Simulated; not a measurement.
# NaGdS2, one cell by several methods

```
CELL_PARAMETERS angstrom
2.00674 1.15859 6.63963
-2.00674 1.15859 6.63963
0.00000 -2.31718 6.63963
ATOMIC_POSITIONS crystal
Na 0.00000 0.00000 0.00000
Gd 0.50000 0.50000 0.50000
S 0.24472 0.24472 0.24472
S 0.75528 0.75528 0.75528
```

Atom numbers follow the list: Na1, Gd2, S3, S4.

Structure: COD 4004089, as refined from experiment and not relaxed.

Semilocal functionals without a Hubbard term describe localised f shells poorly; where the shell is localised, the real material differs.

Other magnetic orders may lie lower; this is the state that the run reached.

Spin–orbit coupling is left out, though it moves levels of the heavy atoms by tenths of an eV or more.

All numbers are computed: DFT, PBE, PAW with the program's default frozen-core files, scalar-relativistic; DFT, PBE, all-electron PAW with datasets made for the crystal, scalar-relativistic; DFT, PBE, all-electron LAPW, scalar-relativistic.

For PAW: a Γ-centred 10×10×10 k mesh, Fermi–Dirac smearing of 0.03 eV, cutoff 420 eV, spin-polarised from start moments Gd2 7 μB. The crystal-made all-electron datasets (AE datasets) take a cutoff of 260 eV at this cell. LAPW targets a basis error of 1 meV/atom. The runs share mesh, smearing and spin set-up. Plane-wave (PAW) pressures include the program's estimate of the Pulay term.

Stress and pressure are positive in compression.

Levels count from the top of the valence band.

| quantity | PAW | AE datasets | LAPW |
| --- | --- | --- | --- |
| pressure (GPa) | 0.17 | 0.18 | 0.18 |
| stress xx (GPa) | 0.33 | 0.34 | 0.34 |
| stress zz (GPa) | -0.16 | -0.15 | -0.15 |
| force on S3, z (eV/Å) | -0.245 | -0.245 | -0.246 |
| band gap (eV) | 1.704 | 1.706 | 1.707 |
| moment of the cell (μB) | 7.000 | 7.000 | 7.000 |
| highest filled spin-up level at S2 (eV) | -1.005 | -1.005 | -1.005 |
| lowest empty spin-up level at S2 (eV) | 3.597 | 3.601 | 3.601 |
| highest filled spin-up level at H2 (eV) | -0.970 | -0.970 | -0.970 |
| lowest empty spin-up level at H2 (eV) | 3.570 | 3.573 | 3.573 |
| highest filled spin-up level at H0 (eV) | -0.970 | -0.970 | -0.970 |
| lowest empty spin-up level at H0 (eV) | 3.570 | 3.573 | 3.573 |

Timing: 3 timed runs behind this (inputs of 4 atoms) needed 68 s to 3.2 min of wall time each, on one thread (processor not recorded). The program was a development build.
